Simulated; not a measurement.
Field gradients of Li3BN2 with an N vacancy from run to run

Cell of run 1: a supercell of Li3BN2 (space group P4_2/mnm) built from a structure deposited in the COD, with all atoms left at the host's positions.

Space group Imm2 (No. 44); a = 6.5669, b = 10.5184, c = 6.5669 Å.

| site | Wyckoff | site symmetry | x | y | z |
| --- | --- | --- | --- | --- | --- |
| Li1 | 4d | m.. | 0.0000 | 0.2500 | 0.0000 |
| Li3 | 2a | mm2 | 0.0000 | 0.0000 | 0.5000 |
| Li4 | 2b | mm2 | 0.0000 | 0.5000 | 0.5000 |
| Li5 | 8e | 1 | 0.7500 | 0.6250 | 0.7500 |
| Li6 | 8e | 1 | 0.2500 | 0.6250 | 0.2500 |
| B13 | 2a | mm2 | 0.0000 | 0.0000 | 0.0000 |
| B14 | 2b | mm2 | 0.0000 | 0.5000 | 0.0000 |
| B15 | 4d | m.. | 0.0000 | 0.2500 | 0.5000 |
| N17 | 2b | mm2 | 0.0000 | 0.5000 | 0.2038 |
| N18 | 8e | 1 | 0.2038 | 0.2500 | 0.5000 |
| N20 | 2a | mm2 | 0.0000 | 0.0000 | 0.7962 |
| N21 | 2b | mm2 | 0.0000 | 0.5000 | 0.7962 |

One atom of each set is listed; the run and its k-mesh use a cell of 23 atoms with edges of 7.02, 7.02, 6.57 Å.

Relaxed positions (PBE, cell held):

Li1 (0.0000, 0.2596, 0.0178)
Li3 (0.0000, 0.0000, 0.5110)
Li4 (0.0000, 0.5000, 0.4906)
Li5 (0.7770, 0.6329, 0.7387)
Li6 (0.2519, 0.6236, 0.2599)
B13 (0.0000, 0.0000, 0.0129)
B14 (0.0000, 0.5000, 0.9924)
B15 (0.0000, 0.2408, 0.4918)
N17 (0.0000, 0.5000, 0.1975)
N18 (0.2053, 0.2388, 0.4941)
N20 (0.0000, 0.0000, 0.8154)
N21 (0.0000, 0.5000, 0.7861)

All runs are DFT with the program (plane waves and PAW, scalar-relativistic unless spin–orbit coupling is named, Γ-centred meshes, Fermi–Dirac smearing where given) in this cell, at cell charge +3.

Run 1: PBE, atoms at the host's positions; 420 eV, 3×3×3 k-points, smearing 0.01 eV.
Run 2: PBE, atoms relaxed; 420 eV, 3×3×3 k-points, smearing 0.01 eV.
Run 3: r2SCAN, at the relaxed atoms; 500 eV, 3×3×3 k-points, smearing 0.01 eV.

| run | N17 V_zz (η) | N18 V_zz (η) | N20 V_zz (η) | N21 V_zz (η) |
| --- | --- | --- | --- | --- |
| 1 | 4.23 (0.48) | -3.46 (0.09) | -5.05 (0.04) | -3.02 (0.68) |
| 2 | ? | ? | ? | ? |
| 3 | -2.68 (0.67) | -3.09 (0.37) | -5.52 (0.04) | 2.20 (0.75) |

V_zz in 10²¹ V/m²; 4 of the 12 sets of like atoms are followed.

(1) Estimate the row of run 2.

## Answers

(1) N17: -2.66 (0.70); N18: -3.07 (0.35); N20: -5.38 (0.04); N21: 2.10 (0.87). It lies nearest to run 3, from whose tensors on these sites it differs by 0.14 at most (largest principal value of the difference, on N20). Taken one at a time, the positions of the atoms (as given or relaxed) move the tensors on these sites by up to 2.67 (largest principal value of the change, on N21), the functional (r2SCAN with its higher cutoff) by 0.14 (N20). On some sites the largest principal value moves to another axis from run to run, and the sign of V_zz can flip with it.

The defect repeats with the cell of 23 atoms, so it feels its images: sites between two images don't show the values beside a lone defect, and zeros or small values of η there can come from the images' arrangement. N carries a gradient in the pure host already, so the values there aren't the defect's effect alone. A uniform background compensates the cell's charge. The relaxation keeps the symmetry of the vacancy's site, so distortions that break it, Jahn–Teller ones too, aren't explored. In run 1 the atoms aren't at the calculated equilibrium (largest force 2.1 eV/Å). In runs 1, 2, 3 the defect cell has no gap above 0.1 eV, so the values hang on the smearing and the k-mesh. The run isn't spin-polarised, and a state with spin may lie lower.

Cost: 3 timed runs behind this (inputs of 23 atoms) took 22 to 77 s of wall time each, on one thread of Arm Neoverse V1. Launch command: `dft run input.yaml --threads 1 --pin off --max-ram 2560MiB --backend cpu --events-out ev --progress --plain --runs-dir out`. The machines were shared, and the program was a development build.
